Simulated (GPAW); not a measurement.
# SnSeS (P3m1) in GPAW: reference runs

How does SnSeS come out in PBE? The cell is run as given and disturbed.

Everything below comes from runs of GPAW 26.7.0. Logs are shortened: lines on timing, memory, paths and dates and some standing lists are left out, and cuts for length are marked. The log counts tension as positive stress, the text compression.

## 1. Starting point

Symmetry: P3m1, No. 156, trigonal system. The conventional cell has a = 3.760 Å, b = 3.760 Å, c = 6.364 Å, α = 90.00°, β = 90.00°, γ = 120.00°. Sn (site symmetry 3m) has 3 S at 2.61 Å and 3 Se at 2.69 Å as nearest neighbours. Around Se (site symmetry 3m) lie 3 Sn at 2.69 Å. Around S (site symmetry 3m) lie 3 Sn at 2.61 Å.

The cell comes from a database or a generator and needn't be the stable form of this composition.

## 2. Single point, PBE

File run.py:

```python
from ase import Atoms
from ase.dft.bandgap import bandgap
from ase.io import write
from ase.units import Bohr, GPa
from gpaw import GPAW, PW
from gpaw.elf import elf_from_dft_calculation

atoms = Atoms(['Sn', 'Se', 'S'],
              cell=[[3.76020271, 0.0, 0.0],
                    [-1.880101355, 3.2564310702, 0.0],
                    [0.0, 0.0, 6.36402501]],
              scaled_positions=[[0.3333333333, 0.6666666667, 0.00764606],
                                [0.0, 0.0, 0.7577104],
                                [0.6666666667, 0.3333333333, 0.23464454]],
              pbc=True)

calc = GPAW(mode=PW(600),
            xc='PBE',
            kpts={'size': (8, 8, 4), 'gamma': True},
            occupations={'name': 'fermi-dirac', 'width': 0.05},
            nbands=24,
            convergence={'density': 1e-05, 'energy': 1e-05},
            maxiter=150,
            txt='gpaw.txt')
atoms.calc = calc
energy = atoms.get_potential_energy()
forces = atoms.get_forces()
stress = atoms.get_stress()
calc.write('gs.gpw')
write('result.traj', atoms)
print(f'Energy: {energy:.6f} eV')
print('Forces (eV/A):')
print(forces.round(4))
print('Stress (GPa):', (stress / GPa).round(3))
print('Fermi level:', round(calc.get_fermi_level(), 4), 'eV')
print(f'Gap: {bandgap(calc)[0]:.4f} eV, direct: {bandgap(calc, direct=True)[0]:.4f} eV')

# fields on the real-space grid
write('density.cube', atoms, data=calc.get_pseudo_density() * Bohr**3)
write('potential.cube', atoms, data=calc.get_electrostatic_potential())
write('elf.cube', atoms, data=elf_from_dft_calculation(calc).data)
```

Potentials or basis: GPAW PAW data sets (gpaw-data 1.2.1), pw.

The run is started by

```bash
OMP_NUM_THREADS=1 python run.py
```

gpaw.txt:

```text
__  _  _
 | _ |_)|_||  |
 |__||  | ||/\| - 26.7.0

Input parameters:
  mode=PW(ecut=600.0),
  convergence={'density': 1e-05, 'energy': 1e-05},
  kpts=MonkhorstPack(size=(8, 8, 4), gamma=True),
  maxiter=150,
  nbands=24,
  occupations=Occupations(name='fermi-dirac', width=0.05),
  xc=XC(name='PBE')

Diagonalizing LCAO Hamiltonian
Converting LCAO to pw mode

       Se

            S
        Sn

Atoms  # Å, Bohr magnetons
|   | symbol |         x |        y |        z |    initial magnetic moments |
|---|--------|-----------|----------|----------|-----------------------------|
| 0 |     Sn | -0.000000 | 2.170954 | 0.048660 | ( 0.0000,  0.0000,  0.0000) |
| 1 |     Se |  0.000000 | 0.000000 | 4.822088 | ( 0.0000,  0.0000,  0.0000) |
| 2 |      S |  1.880101 | 1.085477 | 1.493284 | ( 0.0000,  0.0000,  0.0000) |

Unit cell  # Å
| periodic |         x |        y |        z |  lengths |     angles |
|----------|-----------|----------|----------|----------|------------|
|      yes |  3.760203 | 0.000000 | 0.000000 | 3.760203 |  90.000000 |
|      yes | -1.880101 | 3.256431 | 0.000000 | 3.760203 |  90.000000 |
|      yes |  0.000000 | 0.000000 | 6.364025 | 6.364025 | 120.000000 |

Number of symmetries: 6
Symmetry operations  # r_c * U_cc + t_c -> r_c
|   | kind |            matrix            |
|---|------|------------------------------|
| 0 |  σ   |  1, 1, 0,  0,-1, 0,  0, 0, 1 |
| 1 |  E   |  1, 0, 0,  0, 1, 0,  0, 0, 1 |
| 2 |  C3  |  0, 1, 0, -1,-1, 0,  0, 0, 1 |
| 3 |  σ   |  0,-1, 0, -1, 0, 0,  0, 0, 1 |
| 4 |  σ   | -1, 0, 0,  1, 1, 0,  0, 0, 1 |
| 5 |  C3  | -1,-1, 0,  1, 0, 0,  0, 0, 1 |

BZ-sampling:
  Number of BZ points: 256
  Number of IBZ points: 35

  Monkhorst-Pack size: [8, 8, 4]
  Monkhorst-Pack shift: [0.0625, 0.0625, 0.125]

K-points  # in reciprocal-cell coordinates
|     |                                coordinates |     weight |
|-----|--------------------------------------------|------------|
|   0 | (  0.00000000,   0.00000000,   0.00000000) | 0.00390625 |
|   1 | (  0.00000000,   0.00000000,   0.25000000) | 0.00781250 |
|   2 | (  0.00000000,   0.00000000,   0.50000000) | 0.00390625 |
|   3 | (  0.12500000,   0.00000000,  -0.25000000) | 0.02343750 |
|   4 | (  0.12500000,   0.00000000,   0.00000000) | 0.02343750 |
|   5 | (  0.12500000,   0.00000000,   0.25000000) | 0.02343750 |
|   6 | (  0.12500000,   0.00000000,   0.50000000) | 0.02343750 |
|   7 | (  0.25000000,  -0.12500000,   0.00000000) | 0.02343750 |
|   8 | (  0.25000000,  -0.12500000,   0.25000000) | 0.04687500 |
|   9 | (  0.25000000,  -0.12500000,   0.50000000) | 0.02343750 |
| ... |                                            |            |
|  34 | (  0.50000000,   0.50000000,   0.50000000) | 0.01171875 |

Plane wave coefficients: 2623
Cutoff: 600.0 eV

Spin-components: 1 (collinear spins)
Bands:           24
Projectors:      16
Spin-degeneracy: 2
Datatype:        complex128

Density:
  Valence electrons: 26.0
  Components: 1
  Grid points: [24 24 36]
  Charge: 0.0  # |e|

Potential:
  Grid points: [24 24 36]

species:
  Sn:
    name:    Tin
    Z:       50.0
    valence: 14
    core:    36
    charge:  0.0  # [|e|]
    compensation charges:
      type: gauss
      rc: 0.38  # [Å]
      lmax: 2
    cutoffs:
      filter: 2.23  # [Å]
      core: 2.35  # [Å]
    projectors
    | kind |    occ | energy [eV] | rcut [Å] |
    |------|--------|-------------|----------|
    |   5s |  2.000 |     -10.538 |    1.201 |
    |   5p |  2.000 |      -3.696 |    1.270 |
    |   4d | 10.000 |     -25.845 |    1.185 |
    |    s |        |      16.674 |    1.201 |
    |    p |        |      23.515 |    1.270 |
    |    d |        |       1.367 |    1.185 |

    Using partial waves for Sn as LCAO basis

  Se:
    name:    Selenium
    Z:       34.0
    valence: 6
    core:    28
    charge:  0.0  # [|e|]
    compensation charges:
      type: gauss
      rc: 0.27  # [Å]
      lmax: 2
    cutoffs:
      filter: 1.77  # [Å]
      core: 2.67  # [Å]
    projectors
    | kind |    occ | energy [eV] | rcut [Å] |
    |------|--------|-------------|----------|
    |   4s |  2.000 |     -17.277 |    0.847 |
    |   4p |  4.000 |      -6.512 |    1.005 |
    |    s |        |       9.935 |    0.847 |
    |    p |        |      20.699 |    1.005 |
    |    d |        |       0.000 |    0.847 |

    Using partial waves for Se as LCAO basis

  S:
    name:    Sulfur
    Z:       16.0
    valence: 6
    core:    10
    charge:  0.0  # [|e|]
    compensation charges:
      type: gauss
      rc: 0.24  # [Å]
      lmax: 2
    cutoffs:
      filter: 1.77  # [Å]
      core: 1.66  # [Å]
    projectors
    | kind |    occ | energy [eV] | rcut [Å] |
    |------|--------|-------------|----------|
    |   3s |  2.000 |     -17.254 |    0.974 |
    |   3p |  4.000 |      -7.008 |    0.979 |
    |    s |        |       9.957 |    0.974 |
    |    p |        |      20.203 |    0.979 |
    |    d |        |       0.000 |    0.900 |

    Using partial waves for S as LCAO basis

Reference energy: -244971.845335  # eV

eigensolver:
  PPCG
  Converge bands: occupied
  niter=2

density mixing:
  MSR1-Mixer
  Pratt-step length: 0.05
  Maximum mixing coefficient: 0.75
  Old densities: 10
  SVD Regularization: 0.005
  Good broyden scale: 1.0
  Trust region scale: 1.0
  Backstep threshold: 4.0
  History deletion threshold: 6.0
  Fourier metric: weight=20.0, sigma=0.015

occupation numbers:
  Fermi-Dirac:
    width: 0.0500  # eV

poisson solver:
  ecut: 4800.0  # eV

xc functional:
  name: PBE with 2 nearest neighbor stencil

convergence criteria:
- Maximum integral of absolute [dens]ity change: 1e-05 electrons / valence electron
- Maximum [total energy] change in last 3 cyles: 1e-05 eV / valence electron
- Maximum integral of absolute [eigenst]ate change: 4e-08 eV^2 / valence electron
maximum number of iterations: 150

SCF iterations
|iter     | |      energy | eigst |  dens |
|---------|-|-------------|-------|-------|
|iter:   1| |  -13.045456 | +0.07 |       |
|iter:   2| |  -12.968550 | -1.93 | -1.18 |
|iter:   3| |  -12.710484 | -1.79 | -1.22 |
|iter:   4| |  -12.696338 | -2.61 | -1.68 |
|iter:   5| |  -12.696577 | -3.93 | -2.11 |
|iter:   6| |  -12.696198 | -4.13 | -2.41 |
|iter:   7| |  -12.696090 | -5.13 | -2.99 |
|iter:   8| |  -12.696098c| -6.16 | -3.42 |
|iter:   9| |  -12.696099c| -7.22 | -4.01 |
|iter:  10| |  -12.696099c| -7.70c| -4.61 |
|iter:  11| |  -12.696099c| -8.32c| -5.49c|

Converged in 11 steps
Energy contributions relative to reference atoms: (reference = -244971.845335)

Energy contributions:
  Kinetic:          22.413325
  Coulomb:         -20.735700
  Zero:              0.015631
  External:          0.000000
  Xc:              -14.389353
  Entropy:          -0.000004
  Spinorbit:         0.000000
  ----------------------------
  Free energy:     -12.696101
  Extrapolated:    -12.696099

dipole moment: (-8.321250, -11.180666, -20.110087)  # |e|*Ang

Fermi level: 4.683
Eigenvalues  # (at kpt = [0.000, 0.000, 0.000])
| band index |      eig [eV] | occ [0-2] |
|------------|---------------|-----------|
|          0 |       -16.963 |     2.000 |
|        ... |               |           |
|          5 |        -9.515 |     2.000 |
|          6 |        -7.819 |     2.000 |
|          7 |        -1.502 |     2.000 |
|          8 |         3.216 |     2.000 |
|          9 |         3.216 |     2.000 |
|         10 |         3.838 |     2.000 |
[... 8 lines left out ...]
|         19 |        13.250 |     0.000 |
|         20 |        13.768 |     0.000 |
|        ... |               |           |
|         23 |        15.251 |     0.000 |

Gap: 1.006 eV
Transition (v -> c):
  (s=0, k=2, n=12, [0.00, 0.00, 0.50]) -> (s=0, k=34, n=13, [0.50, 0.50, 0.50])
Direct/indirect transitions are different
Direct gap: 1.409 eV
Transition at: (s=0, k=0, n=12, [0.00, 0.00, 0.00])

Forces  # eV/Ang
|        x |       y |        z |
|----------|---------|----------|
|  0.00000 | 0.00000 |  0.02366 |  # Sn   0
|  0.00000 | 0.00000 | -0.23016 |  # Se   1
| -0.00000 | 0.00000 |  0.20658 |  # S    2

Stress tensor  # eV/Ang^3
|         x |         y |         z |
|-----------|-----------|-----------|
| -0.010173 |  0.000000 |  0.000000 |
|  0.000000 | -0.010173 | -0.000000 |
|  0.000000 | -0.000000 | -0.012245 |

# Writing to gs.gpw (mode='')
```

Wall time 48 s (1 thread of Arm Neoverse V1, shared host); peak memory 0.21 GiB.

Results:

```yaml
Free_energy: -12.6961 eV
Pressure: 1.7 GPa
Largest_force: 0.230 eV/Å
Band_gap_on_the_k_mesh: 1.01 eV, indirect (least direct gap 1.41 eV)
```

Forces in eV/Å, atoms in the order of the input:
```
Sn   0.000  0.000  0.024
Se   0.000  0.000 -0.230
S    0.000  0.000  0.207
```

Caveat: spin-orbit coupling is left out, which moves the levels of the heavy elements; this functional lacks dispersion, which binds the layers, so the pressure and a relaxed spacing across them are unreliable.

## 3. Single point, PBE (atoms moved at random, drawn with an rms of 0.05 Å)

File run.py:

```python
from ase.dft.bandgap import bandgap
from ase.io import read, write
from ase.units import GPa
from gpaw import GPAW, PW

atoms = read('POSCAR')

calc = GPAW(mode=PW(600),
            xc='PBE',
            kpts={'size': (8, 8, 4), 'gamma': True},
            occupations={'name': 'fermi-dirac', 'width': 0.05},
            nbands=24,
            convergence={'density': 1e-05, 'energy': 1e-05},
            maxiter=150,
            txt='gpaw.txt')
atoms.calc = calc
energy = atoms.get_potential_energy()
forces = atoms.get_forces()
stress = atoms.get_stress()
calc.write('gs.gpw')
write('result.traj', atoms)
print(f'Energy: {energy:.6f} eV')
print('Forces (eV/A):')
print(forces.round(4))
print('Stress (GPa):', (stress / GPa).round(3))
print('Fermi level:', round(calc.get_fermi_level(), 4), 'eV')
print(f'Gap: {bandgap(calc)[0]:.4f} eV, direct: {bandgap(calc, direct=True)[0]:.4f} eV')
```

File POSCAR:

```
SnSeS
1.0
    3.7602027100      0.0000000000      0.0000000000
   -1.8801013550      3.2564310702      0.0000000000
    0.0000000000      0.0000000000      6.3640250100
Sn Se S
1 1 1
Direct
    0.3249220000      0.6488380000      0.0049950000
    0.0025770000      0.0064150000      0.7580380000
    0.6596950000      0.3278400000      0.2348170000
```

Potentials or basis: GPAW PAW data sets (gpaw-data 1.2.1), pw.

The run is started by

```bash
OMP_NUM_THREADS=1 python run.py
```

gpaw.txt:

```text
__  _  _
 | _ |_)|_||  |
 |__||  | ||/\| - 26.7.0

Input parameters:
  mode=PW(ecut=600.0),
  convergence={'density': 1e-05, 'energy': 1e-05},
  kpts=MonkhorstPack(size=(8, 8, 4), gamma=True),
  maxiter=150,
  nbands=24,
  occupations=Occupations(name='fermi-dirac', width=0.05),
  xc=XC(name='PBE')

Diagonalizing LCAO Hamiltonian
Converting LCAO to pw mode

       Se

            S
        Sn

Atoms  # Å, Bohr magnetons
|   | symbol |         x |        y |        z |    initial magnetic moments |
|---|--------|-----------|----------|----------|-----------------------------|
| 0 |     Sn |  0.001891 | 2.112896 | 0.031788 | ( 0.0000,  0.0000,  0.0000) |
| 1 |     Se | -0.002371 | 0.020890 | 4.824173 | ( 0.0000,  0.0000,  0.0000) |
| 2 |      S |  1.864214 | 1.067588 | 1.494381 | ( 0.0000,  0.0000,  0.0000) |

Unit cell  # Å
| periodic |         x |        y |        z |  lengths |     angles |
|----------|-----------|----------|----------|----------|------------|
[... 185 lines left out ...]
  Spinorbit:         0.000000
  ----------------------------
  Free energy:     -12.678549
  Extrapolated:    -12.678548

dipole moment: (-8.393974, -11.134722, -20.436593)  # |e|*Ang

Fermi level: 4.673
Eigenvalues  # (at kpt = [0.000, 0.000, 0.000])
| band index |      eig [eV] | occ [0-2] |
|------------|---------------|-----------|
|          0 |       -16.969 |     2.000 |
|        ... |               |           |
|          5 |        -9.530 |     2.000 |
|          6 |        -7.812 |     2.000 |
|          7 |        -1.504 |     2.000 |
|          8 |         3.232 |     2.000 |
|          9 |         3.331 |     2.000 |
|         10 |         3.822 |     2.000 |
[... 8 lines left out ...]
|         19 |        13.281 |     0.000 |
|         20 |        13.774 |     0.000 |
|        ... |               |           |
|         23 |        15.324 |     0.000 |

Gap: 0.948 eV
Transition (v -> c):
  (s=0, k=2, n=12, [0.00, 0.00, 0.50]) -> (s=0, k=116, n=13, [0.50, 0.00, 0.50])
Direct/indirect transitions are different
Direct gap: 1.393 eV
Transition at: (s=0, k=0, n=12, [0.00, 0.00, 0.00])

Forces  # eV/Ang
|        x |        y |        z |
|----------|----------|----------|
| -0.06191 |  0.38853 |  0.35673 |  # Sn   0
|  0.00085 | -0.31774 | -0.43227 |  # Se   1
|  0.06106 | -0.07079 |  0.07561 |  # S    2

Stress tensor  # eV/Ang^3
|         x |         y |         z |
|-----------|-----------|-----------|
| -0.009268 |  0.000005 | -0.001043 |
|  0.000005 | -0.012707 | -0.004776 |
| -0.001043 | -0.004776 | -0.013788 |

# Writing to gs.gpw (mode='')
```

Wall time 2.8 min (1 thread of Arm Neoverse V1, shared host); peak memory 0.37 GiB.

What came out:

```
Free energy            : -12.6785 eV
Pressure               : 1.9 GPa
Largest force          : 0.536 eV/Å
Band gap on the k mesh : 0.95 eV, indirect (least direct gap 1.39 eV)
```

Forces in eV/Å, atoms in the order of the input:
```
Sn  -0.062  0.389  0.357
Se   0.001 -0.318 -0.432
S    0.061 -0.071  0.076
```

Caveat: spin-orbit coupling is left out, which moves the levels of the heavy elements. A k mesh can miss the band edges.

(Part 1 of 2 ends here.)
